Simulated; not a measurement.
Runs of the program on HfB2. It takes space group P6/mmm (No. 191, hexagonal). Conventional cell: a = 3.140 Å, b = 3.140 Å, c = 3.480 Å, α = 90.00°, β = 90.00°, γ = 120.00°. Around Hf (site symmetry 6/mmm) lie 12 B at 2.51 Å. B (site symmetry -6m2) has 3 B at 1.81 Å as nearest neighbours.

```csv
task,level,potentials or basis,spin,U,cell,k mesh,cutoff (eV),smearing,points for each segment of the path,double counting,hubbard projectors,other keys,mesh quality,gap on the mesh (eV),pressure (GPa)
band structure,LDA+U,JTH PAW LDA,off,Hf d U = 8.0 eV,as given,12 × 12 × 10,1230,fermi-dirac 0.1 eV,14,fll,ortho-atomic (the default),kpoints.mp_grid.grid = 12 × 12 × 10; …,not flagged,none,-1.2
electric field gradients,RPBE+D3(BJ)+U,built-in PAW,off,Hf d U = 4.5 eV,as given,10 × 10 × 8,420,gaussian 0.05 eV,-,fll,all-electron-atomic,scf.mixing.preconditioner = local_kerker,not flagged,none,-35.5
projected density of states,BHLYP,built-in PAW,"SOC, no magnetisation",-,as given,6 × 6 × 5,420,gaussian 0.01 eV,-,-,-,-,coarse,none,(a)
relaxation of cell and atoms,LDA+U,JTH PAW LDA,off,Hf d U = 7 eV,relaxed,10 × 10 × 8,1230,methfessel-paxton 0.1 eV,-,fll,all-electron-ortho-atomic,scf.eigensolver.kind = davidson,not flagged,-,0.0
projected density of states,HSE03,JTH PAW LDA,off,-,"atoms moved at random, drawn with an rms of 0.02 Å",6 × 6 × 5,1230,gaussian 0.05 eV,-,-,-,-,coarse,none,-1.8
```

Task: Estimate the missing entries.

Result: (a) 2.1.

Caveats: some runs use coarse meshes; the U is typed as a test and isn't derived for this compound (some runs); U without spin polarisation on a metal has little footing (some runs); the PAW data sets come from PBE, with cores solved anew for the run's functional, which leaves a small shift of forces and pressure (some runs); the thresholds are loose for stress (some runs); spin-orbit coupling is left out, which moves the levels of the heavy elements (some runs); the pressure on the cell as given is tens of GPa (some runs); pairwise dispersion overbinds metals, which lowers pressure and volume (some runs).

A k mesh can miss the band edges, and rows without SOC leave out spin-orbit coupling on Hf.

A gap of «none» marks a metal or a gap under the smearing width.

The runs don't all hold the same shells in valence.

Runs at the PBE level aren't shown here.

Run times: 5 timed runs behind this (inputs of 3 atoms) took 2.2 s to 3.8 min of wall time each (median 17 s), on 2 threads of Intel Xeon 6975P-C (Granite Rapids). Among them: LDA band structure, 6.9 s; LDA+U cell relaxation, 17 s. Launch command: `dft run input.yaml --threads 2 --pin off --max-ram 5120MiB --backend cpu --events-out ev --progress --plain --runs-dir out`. Each time covers all that its run computed. The hosts were shared, and the program was a development build.
